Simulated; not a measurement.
## CsH: the effect of functional

CsH:

```
CELL_PARAMETERS angstrom
3.81841 0.00000 0.00000
0.00000 3.81841 0.00000
0.00000 0.00000 3.81841
ATOMIC_POSITIONS crystal
Cs 0.00000 0.00000 0.00000
H 0.50000 0.50000 0.50000
```

The cell comes from a database or a generator and needn't be the stable form of this composition.

Alike in all runs:

- Program: an electronic-structure code
- Task: band structure
- Potentials or basis: built-in PAW
- k mesh: 4 × 4 × 4
- Occupations: fermi-dirac, width 0.05 eV
- Spin: no spin polarisation

**Question.** One run gave: gap on the mesh 3.61 eV; pressure 0.2 GPa. Which functional did it use?
A. r2SCAN0
B. HSE06
C. PBEsol
D. r2SCAN
E. LDA

**Answer.** B.

```tsv
functional	cutoff	gap on the mesh (eV)	pressure (GPa)
LDA	420 eV (not typed: the program's choice for these potentials)	2.29	-1.9
PBEsol	420 eV (not typed: the program's choice for these potentials)	2.45	-0.9
r2SCAN	500 eV (not typed: the program's choice for these potentials)	3.18	0.0
HSE06	420 eV (not typed: the program's choice for these potentials)	3.61	0.2
PBE0	420 eV (not typed: the program's choice for these potentials)	4.30	0.1
r2SCAN0	500 eV (not typed: the program's choice for these potentials)	4.62	-0.2
```

Caveats: spin-orbit coupling is left out, which moves the levels of the heavy elements; the PAW data sets come from PBE, with cores solved anew for the run's functional, which leaves a small shift of forces and pressure; the thresholds are loose for stress (some runs).

Wall-clock times with 2 atoms in the input: PBEsol band structure, 1.2 s; LDA band structure, 1.4 s; r2SCAN band structure, 2.4 s; HSE06 band structure, 62 s; PBE0 band structure, 65 s; r2SCAN0 band structure, 78 s. They ran on 2 threads of Intel Xeon Platinum 8259CL (Skylake/Cascade Lake). Each time covers all that its run computed. The hosts were shared, and the program was a development build.
